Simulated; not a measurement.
Input and command of a plane-wave DFT calculation:

```yaml
crystal:
  lattice:
    - [4.7009657491, 0.0, 0.0]
    - [0.0, 5.081486179, 0.0]
    - [0.140256174, 0.0, 3.1168038669]
  atoms:
    - { symbol: B, position: [0.0, 0.0, 0.0] }
    - { symbol: B, position: [0.5, 0.5, 0.5] }
    - { symbol: Pd, position: [0.252434944, 0.3449158903, 0.0075047521] }
    - { symbol: Pd, position: [0.747565056, 0.6550841097, -0.0075047521] }
    - { symbol: Pd, position: [0.752434944, 0.1550841097, 0.5075047521] }
    - { symbol: Pd, position: [0.247565056, 0.8449158903, 0.4924952479] }
basis:
  ecutwfc: 420
kpoints:
  mp_grid: { grid: [8, 8, 12] }
hamiltonian:
  xc: pbesol
scf:
  occupations: { method: gaussian, width: 0.1 }
output:
  forces: true
  stress: true
  eigenvalues: true
relax:
  adjacent_minimum: "off"
  f_tol: 0.008
  max_steps: 40
```

```bash
dft run input.yaml --threads 1 --pin off --max-ram 2560MiB --backend cpu --events-out ev --progress --plain --runs-dir out
```

Processor: Arm Neoverse V1, 1 thread, on a host shared with other jobs.

Problem. How long does it run, and how much memory does it take?

Solution. About 2.7 min on 1 thread of Arm Neoverse V1 (shared host), peak memory 0.74 GiB. It solves 47 bands at 250 k points (the mesh reduced by symmetry) with about 1461 plane waves, in 24 SCF iterations over 4 ionic steps.
